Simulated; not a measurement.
# AgNO3: the gap against volume

AgNO3, R3m, a = 5.154 Å, c = 8.366 Å. The structure is a COD entry; whether it is the stable form wasn't checked. The program: PBE+D3(BJ), PAW, 420 eV, Γ-centred 6×6×6 mesh on 5 atoms, Gaussian smearing 0.02 eV; no spin polarisation. Shape and atoms are relaxed at each volume; x = ln(V/V0) with V0 = 12.831 Å³/atom. The gap is read at the mesh points alone.

| x | gap y (eV) |
| --- | --- |
| -0.1278 | 1.423 |
| -0.0943 | 1.507 |
| -0.0619 | 1.581 |
| -0.0305 | 1.648 |
| 0.0000 | 1.708 |
| 0.0296 | 1.763 |
| 0.0583 | 1.812 |
| 0.0953 | ? |

Question: Fit a straight line to the other rows, give the volume deformation potential of the gap and its pressure coefficient, and predict the missing gap. B0 = 31.2 GPa.

Answer: Means x = -0.03237, y = 1.6346; Σ(Δx)² = 0.02693, ΣΔxΔy = 0.05612; the slope is their ratio. y = 1.7020 + 2.0842 x. The slope is the deformation potential a = dE_g/d ln V = 2.08 eV, and dE_g/dP = −a/B0 = -66.8 meV/GPa. With a term in x² added, the coefficient of x becomes 1.912, 8 % less, which shows how far this figure hangs on the form. At x = 0.0953 the fit asked for gives 1.901 eV. The run gave 1.885 eV, so the fit is 0.016 eV too high, within twice the rms miss on the fitted rows (0.008 eV).

Semilocal functionals give gaps under the measured ones; where shallow d states of Zn, Cd, Cu or Ag mix into an O valence top, changes of the gap are off too.

Cost: 8 runs of about 1.6 core-minutes in all, on AMD EPYC 9R45 (Zen 5) (shared hosts).